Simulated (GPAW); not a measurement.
# YN (F-43m) in GPAW: a series of runs

The runs below take YN through single point, with PBE, LDA.

Everything below comes from runs of GPAW 26.7.0. Logs are shortened: lines on timing, memory, paths and dates and some standing lists are left out, and cuts for length are marked. The log counts tension as positive stress, the text compression.

### 1 The crystal as given

The structure is cubic, space group F-43m (No. 216). Conventional cell: a = 5.296 Å, b = 5.296 Å, c = 5.296 Å, α = 90.00°, β = 90.00°, γ = 90.00°. Around Y (site symmetry -43m) lie 4 N at 2.29 Å. N (site symmetry -43m) has 4 Y at 2.29 Å as nearest neighbours.

The cell comes from a database or a generator and needn't be the stable form of this composition.

### 2 Single point, PBE

File run.py:

```python
from ase import Atoms
from ase.dft.bandgap import bandgap
from ase.io import write
from ase.units import GPa
from gpaw import GPAW, PW

atoms = Atoms(['Y', 'N'],
              cell=[[0.0, 2.647993, 2.647993],
                    [2.647993, 0.0, 2.647993],
                    [2.647993, 2.647993, 0.0]],
              scaled_positions=[[0.0, 0.0, 0.0],
                                [0.25, 0.25, 0.25]],
              pbc=True)

calc = GPAW(mode=PW(600),
            xc='PBE',
            kpts={'size': (7, 7, 7), 'gamma': True},
            occupations={'name': 'fermi-dirac', 'width': 0.05},
            nbands=18,
            maxiter=120,
            txt='gpaw.txt')
atoms.calc = calc
energy = atoms.get_potential_energy()
forces = atoms.get_forces()
stress = atoms.get_stress()
calc.write('gs.gpw')
write('result.traj', atoms)
print(f'Energy: {energy:.6f} eV')
print('Forces (eV/A):')
print(forces.round(4))
print('Stress (GPa):', (stress / GPa).round(3))
print('Fermi level:', round(calc.get_fermi_level(), 4), 'eV')
print(f'Gap: {bandgap(calc)[0]:.4f} eV, direct: {bandgap(calc, direct=True)[0]:.4f} eV')
```

Potentials or basis: GPAW PAW data sets (gpaw-data 1.2.1), pw.

Started as:

```sh
> OMP_NUM_THREADS=1 python run.py
```

gpaw.txt:

```text
__  _  _
 | _ |_)|_||  |
 |__||  | ||/\| - 26.7.0

Input parameters:
  mode=PW(ecut=600.0),
  kpts=MonkhorstPack(size=(7, 7, 7), gamma=True),
  maxiter=120,
  nbands=18,
  occupations=Occupations(name='fermi-dirac', width=0.05),
  xc=XC(name='PBE')

Diagonalizing LCAO Hamiltonian
Converting LCAO to pw mode

           N

       Y

Atoms  # Å, Bohr magnetons
|   | symbol |        x |        y |        z |    initial magnetic moments |
|---|--------|----------|----------|----------|-----------------------------|
| 0 |      Y | 0.000000 | 0.000000 | 0.000000 | ( 0.0000,  0.0000,  0.0000) |
| 1 |      N | 1.323997 | 1.323997 | 1.323997 | ( 0.0000,  0.0000,  0.0000) |

Unit cell  # Å
| periodic |        x |        y |        z |  lengths |    angles |
|----------|----------|----------|----------|----------|-----------|
|      yes | 0.000000 | 2.647993 | 2.647993 | 3.744828 | 60.000000 |
|      yes | 2.647993 | 0.000000 | 2.647993 | 3.744828 | 60.000000 |
|      yes | 2.647993 | 2.647993 | 0.000000 | 3.744828 | 60.000000 |

Number of symmetries: 24
Symmetry operations  # r_c * U_cc + t_c -> r_c
|    | kind |            matrix            |
|----|------|------------------------------|
|  0 |  E   |  1, 0, 0,  0, 1, 0,  0, 0, 1 |
|  1 |  σ   |  1, 0, 0,  0, 0, 1,  0, 1, 0 |
|  2 |  σ   |  1, 0,-1,  0, 1,-1,  0, 0,-1 |
|  3 |  C3  |  1, 0,-1,  0, 0,-1,  0, 1,-1 |
|  4 |  C3  |  1,-1, 0,  0,-1, 1,  0,-1, 0 |
|  5 |  σ   |  1,-1, 0,  0,-1, 0,  0,-1, 1 |
|  6 |  σ   |  0, 1, 0,  1, 0, 0,  0, 0, 1 |
|  7 |  C3  |  0, 1, 0,  0, 0, 1,  1, 0, 0 |
|  8 |  C2  |  0, 1,-1,  1, 0,-1,  0, 0,-1 |
|  9 |  S4  |  0, 1,-1,  0, 0,-1,  1, 0,-1 |
| 10 |  C3  |  0, 0, 1,  1, 0, 0,  0, 1, 0 |
| 11 |  σ   |  0, 0, 1,  0, 1, 0,  1, 0, 0 |
| 12 |  S4  |  0, 0,-1,  1, 0,-1,  0, 1,-1 |
| 13 |  C3  |  0, 0,-1,  0, 1,-1,  1, 0,-1 |
| 14 |  S4  |  0,-1, 1,  1,-1, 0,  0,-1, 0 |
| 15 |  C2  |  0,-1, 1,  0,-1, 0,  1,-1, 0 |
| 16 |  C3  |  0,-1, 0,  1,-1, 0,  0,-1, 1 |
| 17 |  S4  |  0,-1, 0,  0,-1, 1,  1,-1, 0 |
| 18 |  S4  | -1, 1, 0, -1, 0, 1, -1, 0, 0 |
| 19 |  C3  | -1, 1, 0, -1, 0, 0, -1, 0, 1 |
| 20 |  C3  | -1, 0, 1, -1, 1, 0, -1, 0, 0 |
| 21 |  S4  | -1, 0, 1, -1, 0, 0, -1, 1, 0 |
| 22 |  σ   | -1, 0, 0, -1, 1, 0, -1, 0, 1 |
| 23 |  C2  | -1, 0, 0, -1, 0, 1, -1, 1, 0 |

BZ-sampling:
  Number of BZ points: 343
  Number of IBZ points: 20

  Monkhorst-Pack size: [7, 7, 7]
  Monkhorst-Pack shift: [0, 0, 0]

K-points  # in reciprocal-cell coordinates
|     |                                coordinates |     weight |
|-----|--------------------------------------------|------------|
|   0 | (  0.00000000,   0.00000000,   0.00000000) | 0.00291545 |
|   1 | (  0.14285714,   0.14285714,   0.00000000) | 0.01749271 |
|   2 | (  0.14285714,   0.14285714,   0.14285714) | 0.02332362 |
|   3 | (  0.28571429,   0.14285714,   0.14285714) | 0.03498542 |
|   4 | (  0.28571429,   0.28571429,   0.00000000) | 0.01749271 |
|   5 | (  0.28571429,   0.28571429,   0.14285714) | 0.06997085 |
|   6 | (  0.28571429,   0.28571429,   0.28571429) | 0.02332362 |
|   7 | (  0.42857143,  -0.28571429,  -0.28571429) | 0.03498542 |
|   8 | (  0.42857143,   0.28571429,  -0.42857143) | 0.13994169 |
|   9 | (  0.42857143,   0.28571429,  -0.28571429) | 0.06997085 |
| ... |                                            |            |
|  19 | (  0.42857143,   0.42857143,   0.42857143) | 0.02332362 |

Plane wave coefficients: 1259
Cutoff: 600.0 eV

Spin-components: 1 (collinear spins)
Bands:           18
Projectors:      11
Spin-degeneracy: 2
Datatype:        complex128

Parallelization:
  kpt:    1
  domain: 1
  band:   1

Density:
  Valence electrons: 16.0
  Components: 1
  Grid points: [24 24 24]
  Charge: 0.0  # |e|

Potential:
  Grid points: [24 24 24]

species:
  Y:
    name:    Yttrium
    Z:       39.0
    valence: 11
    core:    28
    charge:  0.0  # [|e|]
    compensation charges:
      type: gauss
      rc: 0.40  # [Å]
      lmax: 2
    cutoffs:
      filter: 2.39  # [Å]
      core: 1.70  # [Å]
    projectors
    | kind |    occ | energy [eV] | rcut [Å] |
    |------|--------|-------------|----------|
    |   4s |  2.000 |     -47.973 |    1.328 |
    |   5s |  2.000 |      -4.101 |    1.328 |
    |   4p |  6.000 |     -27.921 |    1.318 |
    |   5p |  0.000 |      -1.441 |    1.318 |
    |   4d |  1.000 |      -2.517 |    1.286 |
    |    d |        |      24.695 |    1.286 |

    Using partial waves for Y as LCAO basis

  N:
    name:    Nitrogen
    Z:       7.0
    valence: 5
    core:    2
    charge:  0.0  # [|e|]
    compensation charges:
      type: gauss
      rc: 0.18  # [Å]
      lmax: 2
    cutoffs:
      filter: 1.11  # [Å]
      core: 0.96  # [Å]
    projectors
    | kind |    occ | energy [eV] | rcut [Å] |
    |------|--------|-------------|----------|
    |   2s |  2.000 |     -18.583 |    0.603 |
    |   2p |  3.000 |      -7.089 |    0.529 |
    |    s |        |       8.629 |    0.603 |
    |    p |        |      20.123 |    0.529 |
    |    d |        |       0.000 |    0.577 |

    Using partial waves for N as LCAO basis

Reference energy: -93573.105437  # eV

eigensolver:
  PPCG
  Converge bands: occupied
  niter=2

density mixing:
  MSR1-Mixer
  Pratt-step length: 0.05
  Maximum mixing coefficient: 0.75
  Old densities: 10
  SVD Regularization: 0.005
  Good broyden scale: 1.0
  Trust region scale: 1.0
  Backstep threshold: 4.0
  History deletion threshold: 6.0
  Fourier metric: weight=20.0, sigma=0.015

occupation numbers:
  Fermi-Dirac:
    width: 0.0500  # eV

poisson solver:
  ecut: 4800.0  # eV

xc functional:
  name: PBE with 2 nearest neighbor stencil

convergence criteria:
- Maximum [total energy] change in last 3 cyles: 0.0005 eV / valence electron
- Maximum integral of absolute [dens]ity change: 0.0001 electrons / valence electron
- Maximum integral of absolute [eigenst]ate change: 4e-08 eV^2 / valence electron
maximum number of iterations: 120

SCF iterations
|iter     | |      energy | eigst |  dens |
|---------|-|-------------|-------|-------|
|iter:   1| |  -18.978257 | -0.19 |       |
|iter:   2| |  -17.976266 | -1.94 | -0.73 |
|iter:   3| |  -15.944534 | -0.99 | -0.80 |
|iter:   4| |  -15.919480 | -2.68 | -1.38 |
|iter:   5| |  -15.919216 | -3.10 | -1.58 |
|iter:   6| |  -15.918849c| -4.81 | -2.59 |
|iter:   7| |  -15.918906c| -5.56 | -3.01 |
|iter:   8| |  -15.918907c| -7.22 | -3.81 |
|iter:   9| |  -15.918907c| -7.75c| -4.69c|

Converged in 9 steps
Energy contributions relative to reference atoms: (reference = -93573.105437)

Energy contributions:
  Kinetic:          10.828768
  Coulomb:         -11.261594
  Zero:             -0.257599
  External:          0.000000
  Xc:              -15.228482
  Entropy:          -0.000000
  Spinorbit:         0.000000
  ----------------------------
  Free energy:     -15.918907
  Extrapolated:    -15.918907

dipole moment: (-20.303283, -20.303283, -20.303283)  # |e|*Ang

Fermi level: 6.471
Eigenvalues  # (at kpt = [0.000, 0.000, 0.000])
| band index |      eig [eV] | occ [0-2] |
|------------|---------------|-----------|
|          0 |       -34.900 |     2.000 |
|          1 |       -14.796 |     2.000 |
|          2 |       -14.796 |     2.000 |
|          3 |       -14.796 |     2.000 |
|          4 |        -6.375 |     2.000 |
|          5 |         3.962 |     2.000 |
[... 8 lines left out ...]
|         14 |        19.977 |     0.000 |
|         15 |        19.977 |     0.000 |
|        ... |               |           |
|         17 |        20.368 |     0.000 |

Gap: 2.122 eV
Transition (v -> c):
  (s=0, k=9, n=7, [0.43, 0.29, -0.29]) -> (s=0, k=0, n=8, [0.00, 0.00, 0.00])
Direct/indirect transitions are different
Direct gap: 2.378 eV
Transition at: (s=0, k=15, n=7, [0.43, 0.43, -0.14])

Forces  # eV/Ang
|        x |       y |        z |
|----------|---------|----------|
| -0.00000 | 0.00000 | -0.00000 |  # Y    0
| -0.00000 | 0.00000 | -0.00000 |  # N    1

Stress tensor  # eV/Ang^3
|         x |         y |         z |
|-----------|-----------|-----------|
|  0.033100 |  0.000000 | -0.000000 |
|  0.000000 |  0.033100 | -0.000000 |
| -0.000000 | -0.000000 |  0.033100 |

# Writing to gs.gpw (mode='')
```

stdout:

```text
Energy: -15.918907 eV
Forces (eV/A):
[[-0.  0. -0.]
 [-0.  0. -0.]]
Stress (GPa): [ 5.303  5.303  5.303 -0.    -0.     0.   ]
Fermi level: 6.4709 eV
Gap: 2.1222 eV, direct: 2.3780 eV
```

It took 13 s on 1 thread of Intel Xeon Platinum 8259CL at 2.50GHz (Skylake/Cascade Lake), shared host; peak memory 0.15 GiB.

Results:

```
Free energy            : -15.9189 eV
Pressure               : -5.3 GPa
Band gap on the k mesh : 2.12 eV, indirect (least direct gap 2.38 eV)
```

Caveat: the cutoff is short for stress and forces, so pressures can be off by a GPa or more; an odd mesh through Γ misses points on the zone boundary, where band edges often lie.

### 3 Single point, LDA

File run.py:

```python
from ase.dft.bandgap import bandgap
from ase.io import read, write
from ase.units import GPa
from gpaw import GPAW, PW

atoms = read('POSCAR')

calc = GPAW(mode=PW(550),
            xc='LDA',
            kpts={'size': (7, 7, 7), 'gamma': True},
            occupations={'name': 'fermi-dirac', 'width': 0.05},
            nbands=18,
            maxiter=120,
            txt='gpaw.txt')
atoms.calc = calc
energy = atoms.get_potential_energy()
forces = atoms.get_forces()
stress = atoms.get_stress()
calc.write('gs.gpw')
write('result.traj', atoms)
print(f'Energy: {energy:.6f} eV')
print('Forces (eV/A):')
print(forces.round(4))
print('Stress (GPa):', (stress / GPa).round(3))
print('Fermi level:', round(calc.get_fermi_level(), 4), 'eV')
print(f'Gap: {bandgap(calc)[0]:.4f} eV, direct: {bandgap(calc, direct=True)[0]:.4f} eV')
```

File POSCAR:

```
YN
1.0
    0.0000000000      2.6479930000      2.6479930000
    2.6479930000      0.0000000000      2.6479930000
    2.6479930000      2.6479930000      0.0000000000
Y N
1 1
Direct
    0.0000000000      0.0000000000      0.0000000000
    0.2500000000      0.2500000000      0.2500000000
```

Potentials or basis: the program's PAW data sets (release 1.2.1) made for this functional, pw.

Started as:

```sh
> OMP_NUM_THREADS=1 python run.py
```

gpaw.txt:

```text
__  _  _
 | _ |_)|_||  |
 |__||  | ||/\| - 26.7.0

Input parameters:
  mode=PW(ecut=550.0),
  kpts=MonkhorstPack(size=(7, 7, 7), gamma=True),
  maxiter=120,
  nbands=18,
  occupations=Occupations(name='fermi-dirac', width=0.05),
  xc=XC(name='LDA')

Diagonalizing LCAO Hamiltonian
Converting LCAO to pw mode

           N

       Y

Atoms  # Å, Bohr magnetons
|   | symbol |        x |        y |        z |    initial magnetic moments |
|---|--------|----------|----------|----------|-----------------------------|
| 0 |      Y | 0.000000 | 0.000000 | 0.000000 | ( 0.0000,  0.0000,  0.0000) |
| 1 |      N | 1.323997 | 1.323997 | 1.323997 | ( 0.0000,  0.0000,  0.0000) |

Unit cell  # Å
| periodic |        x |        y |        z |  lengths |    angles |
|----------|----------|----------|----------|----------|-----------|
|      yes | 0.000000 | 2.647993 | 2.647993 | 3.744828 | 60.000000 |
|      yes | 2.647993 | 0.000000 | 2.647993 | 3.744828 | 60.000000 |
|      yes | 2.647993 | 2.647993 | 0.000000 | 3.744828 | 60.000000 |

Number of symmetries: 24
Symmetry operations  # r_c * U_cc + t_c -> r_c
|    | kind |            matrix            |
|----|------|------------------------------|
|  0 |  E   |  1, 0, 0,  0, 1, 0,  0, 0, 1 |
|  1 |  σ   |  1, 0, 0,  0, 0, 1,  0, 1, 0 |
|  2 |  σ   |  1, 0,-1,  0, 1,-1,  0, 0,-1 |
|  3 |  C3  |  1, 0,-1,  0, 0,-1,  0, 1,-1 |
|  4 |  C3  |  1,-1, 0,  0,-1, 1,  0,-1, 0 |
|  5 |  σ   |  1,-1, 0,  0,-1, 0,  0,-1, 1 |
|  6 |  σ   |  0, 1, 0,  1, 0, 0,  0, 0, 1 |
|  7 |  C3  |  0, 1, 0,  0, 0, 1,  1, 0, 0 |
|  8 |  C2  |  0, 1,-1,  1, 0,-1,  0, 0,-1 |
|  9 |  S4  |  0, 1,-1,  0, 0,-1,  1, 0,-1 |
| 10 |  C3  |  0, 0, 1,  1, 0, 0,  0, 1, 0 |
| 11 |  σ   |  0, 0, 1,  0, 1, 0,  1, 0, 0 |
| 12 |  S4  |  0, 0,-1,  1, 0,-1,  0, 1,-1 |
| 13 |  C3  |  0, 0,-1,  0, 1,-1,  1, 0,-1 |
| 14 |  S4  |  0,-1, 1,  1,-1, 0,  0,-1, 0 |
| 15 |  C2  |  0,-1, 1,  0,-1, 0,  1,-1, 0 |
| 16 |  C3  |  0,-1, 0,  1,-1, 0,  0,-1, 1 |
| 17 |  S4  |  0,-1, 0,  0,-1, 1,  1,-1, 0 |
| 18 |  S4  | -1, 1, 0, -1, 0, 1, -1, 0, 0 |
| 19 |  C3  | -1, 1, 0, -1, 0, 0, -1, 0, 1 |
| 20 |  C3  | -1, 0, 1, -1, 1, 0, -1, 0, 0 |
| 21 |  S4  | -1, 0, 1, -1, 0, 0, -1, 1, 0 |
| 22 |  σ   | -1, 0, 0, -1, 1, 0, -1, 0, 1 |
| 23 |  C2  | -1, 0, 0, -1, 0, 1, -1, 1, 0 |

BZ-sampling:
  Number of BZ points: 343
  Number of IBZ points: 20

  Monkhorst-Pack size: [7, 7, 7]
  Monkhorst-Pack shift: [0, 0, 0]

K-points  # in reciprocal-cell coordinates
[... 72 lines left out ...]
      rc: 0.18  # [Å]
      lmax: 2
    cutoffs:
      filter: 1.11  # [Å]
      core: 0.96  # [Å]
    projectors
    | kind |    occ | energy [eV] | rcut [Å] |
    |------|--------|-------------|----------|
    |   2s |  2.000 |     -18.420 |    0.603 |
    |   2p |  3.000 |      -7.237 |    0.529 |
    |    s |        |       8.791 |    0.603 |
    |    p |        |      19.974 |    0.529 |
    |    d |        |       0.000 |    0.577 |

    Using partial waves for N as LCAO basis

Reference energy: -93458.760867  # eV

eigensolver:
  PPCG
  Converge bands: occupied
  niter=2

density mixing:
  MSR1-Mixer
  Pratt-step length: 0.05
  Maximum mixing coefficient: 0.75
  Old densities: 10
  SVD Regularization: 0.005
  Good broyden scale: 1.0
  Trust region scale: 1.0
  Backstep threshold: 4.0
  History deletion threshold: 6.0
  Fourier metric: weight=20.0, sigma=0.015

occupation numbers:
  Fermi-Dirac:
    width: 0.0500  # eV

poisson solver:
  ecut: 4400.0  # eV

xc functional:
  name: None

convergence criteria:
- Maximum [total energy] change in last 3 cyles: 0.0005 eV / valence electron
- Maximum integral of absolute [dens]ity change: 0.0001 electrons / valence electron
- Maximum integral of absolute [eigenst]ate change: 4e-08 eV^2 / valence electron
maximum number of iterations: 120

SCF iterations
|iter     | |      energy | eigst |  dens |
|---------|-|-------------|-------|-------|
|iter:   1| |  -20.255654 | -0.18 |       |
|iter:   2| |  -19.285484 | -1.95 | -0.74 |
|iter:   3| |  -17.283264 | -1.04 | -0.81 |
|iter:   4| |  -17.239557 | -2.64 | -1.39 |
|iter:   5| |  -17.222885 | -3.08 | -1.61 |
|iter:   6| |  -17.222426 | -4.70 | -2.56 |
|iter:   7| |  -17.222447c| -6.03 | -3.06 |
|iter:   8| |  -17.222445c| -7.24 | -3.79 |
|iter:   9| |  -17.222445c| -8.18c| -4.96c|

Converged in 9 steps
Energy contributions relative to reference atoms: (reference = -93458.760867)

Energy contributions:
  Kinetic:           6.864833
  Coulomb:          -7.647257
  Zero:             -0.294345
  External:          0.000000
  Xc:              -16.145675
  Entropy:          -0.000000
  Spinorbit:         0.000000
  ----------------------------
  Free energy:     -17.222445
  Extrapolated:    -17.222445

dipole moment: (-20.361624, -20.361624, -20.361624)  # |e|*Ang

Fermi level: 6.120
Eigenvalues  # (at kpt = [0.000, 0.000, 0.000])
| band index |      eig [eV] | occ [0-2] |
|------------|---------------|-----------|
|          0 |       -35.077 |     2.000 |
|          1 |       -15.010 |     2.000 |
|          2 |       -15.010 |     2.000 |
|          3 |       -15.010 |     2.000 |
|          4 |        -6.526 |     2.000 |
|          5 |         3.620 |     2.000 |
[... 8 lines left out ...]
|         14 |        19.496 |     0.000 |
|         15 |        19.496 |     0.000 |
|        ... |               |           |
|         17 |        19.984 |     0.000 |

Gap: 2.032 eV
Transition (v -> c):
  (s=0, k=9, n=7, [0.43, 0.29, -0.29]) -> (s=0, k=0, n=8, [0.00, 0.00, 0.00])
Direct/indirect transitions are different
Direct gap: 2.271 eV
Transition at: (s=0, k=15, n=7, [0.43, 0.43, -0.14])

Forces  # eV/Ang
|       x |        y |        z |
|---------|----------|----------|
| 0.00000 |  0.00000 |  0.00000 |  # Y    0
| 0.00000 | -0.00000 | -0.00000 |  # N    1

Stress tensor  # eV/Ang^3
|         x |         y |         z |
|-----------|-----------|-----------|
|  0.089755 |  0.000000 | -0.000000 |
|  0.000000 |  0.089755 | -0.000000 |
| -0.000000 | -0.000000 |  0.089755 |

# Writing to gs.gpw (mode='')
```

It took 10 s on 1 thread of Arm Neoverse V1, shared host; peak memory 0.14 GiB.

These settings aren't checked as converged: the numbers below hold their error.

What came out:

```
Free energy            : -17.2224 eV
Pressure               : -14.4 GPa
Band gap on the k mesh : 2.03 eV, indirect (least direct gap 2.27 eV)
```

Caveat: the cutoff is short for stress and forces, so pressures can be off by a GPa or more; an odd mesh through Γ misses points on the zone boundary, where band edges often lie.
